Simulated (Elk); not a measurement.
**LiCl under changes of volume**

One of the cells (16.871 Å³/atom); the others are scaled copies at fixed shape and fractional positions:

```
CELL_PARAMETERS angstrom
0.00000 2.56477 2.56477
2.56477 0.00000 2.56477
2.56477 2.56477 0.00000
ATOMIC_POSITIONS crystal
Cl 0.50000 0.50000 0.50000
Li 0.00000 0.00000 0.00000
```

- Program: Elk 11.2.3 (patched build)
- Functional: LDA
- Potentials or basis: APW+lo converged
- rgkmax: 10
- k mesh: 9 × 9 × 9
- Occupations: fermi-dirac, width 0.05 eV
- Spin: no spin polarisation

| volume (Å³/atom) | energy over the lowest point (meV/atom) | gap on the mesh (eV) |
| --- | --- | --- |
| 15.859 | 0.00 | 6.36 |
| 16.196 | ? | ? |
| 16.534 | 8.58 | 6.10 |
| 16.871 | 14.80 | 5.99 |
| 17.209 | 22.11 | 5.87 |
| 17.546 | 30.40 | 5.77 |
| 17.883 | 39.54 | 5.67 |

Problem. What does the run at 16.196 Å³/atom give?

Solution. Energy over the lowest point 3.60 meV/atom; gap on the mesh 6.23 eV.

Worked out: A Birch-Murnaghan fit of order 3 (a polynomial in V^(-2/3)) to the other rows has no minimum within the range. It gives 3.59 meV/atom at 16.196 Å³/atom, against the run's 3.60. A straight line through the other rows of the gap, of slope -5.74 eV per unit of ln V (its deformation potential), gives 6.23 eV, against the run's 6.23.

Energies are extrapolated to zero smearing.

Caveats: an odd mesh through Γ misses points on the zone boundary, where band edges often lie.

Run times: 7 timed runs behind this (LDA equation of state; inputs of 2 atoms) took 19 to 23 s of wall time each (median 21 s), on 4 threads of Arm Neoverse V2. Launch command: `OMP_NUM_THREADS=4 elk`. The hosts were shared, so the times are rough.
